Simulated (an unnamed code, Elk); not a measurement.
# MgTe by two all-electron programs

```
Mg Te
1.0
     4.54000    0.00000    0.00000
    -2.27000    3.93176    0.00000
     0.00000    0.00000    7.39500
Mg Te
2 2
Direct
  0.33333 0.66667 0.00000
  0.66667 0.33333 0.50000
  0.33333 0.66667 0.37000
  0.66667 0.33333 0.87000
```

Atoms are numbered in the order listed.

The cell is COD entry 1538744, as deposited and not checked against the literature; nothing was relaxed.

Spin–orbit coupling is left out, though it moves levels of the heavy atoms by tenths of an eV or more.

Methods: DFT, PBE, all-electron LAPW, scalar-relativistic (unnamed code); DFT, PBE, all-electron APW+lo, Dirac cores, scalar-relativistic bands (Elk 11.2.3 with local patches).

For LAPW: a Γ-centred 10×10×6 k mesh, Fermi–Dirac smearing of 0.05 eV, basis error target 1 meV/atom, no spin polarisation. Elk uses a Γ-centred 7×7×4 k mesh, Fermi–Dirac smearing of 0.0544 eV, R·Kmax = 8 on the mean sphere radius, lmax = 10; local orbitals for empty d or f shells were added to the species files.

Levels are in eV from the valence-band top of each run, named by the unnamed code's filling and matched by band index.

```tsv
quantity	unnamed code	Elk	difference
band gap (eV)	2.539	2.543	+0.004
third level below zero at K (0.333, 0.333, 0.000)	-1.515	-1.515	0.000
highest filled level at K (0.333, 0.333, 0.000)	-1.391	-1.390	+0.001
lowest empty level at K (0.333, 0.333, 0.000)	3.437	3.441	+0.004
third empty level at K (0.333, 0.333, 0.000)	5.803	5.801	-0.002
third level below zero at A (0.000, 0.000, 0.500)	-0.263	-0.263	0.000
lowest empty level at A (0.000, 0.000, 0.500)	3.538	3.540	+0.002
third empty level at A (0.000, 0.000, 0.500)	5.566	5.568	+0.002
third level below zero at H (0.333, 0.333, 0.500)	-1.981	-1.980	+0.001
highest filled level at H (0.333, 0.333, 0.500)	-0.694	-0.694	0.000
lowest empty level at H (0.333, 0.333, 0.500)	3.891	3.894	+0.003
third empty level at H (0.333, 0.333, 0.500)	5.095	5.100	+0.005
```

Question: How closely do the listed levels (all under 8 eV) agree, and where least?

Answer: On average within 2 meV; the largest difference is 5 meV, for the third empty level at H (0.333, 0.333, 0.500). Mesh, smearing or basis can differ between the runs, so the differences give a measure of numerical error and don't rank the programs.

Wall time with 4 atoms in the input: unnamed code, 1.7 min on one thread (processor not recorded). Time covers all that its run computed. Some hosts were shared, so times are rough. The unnamed code was a development build.
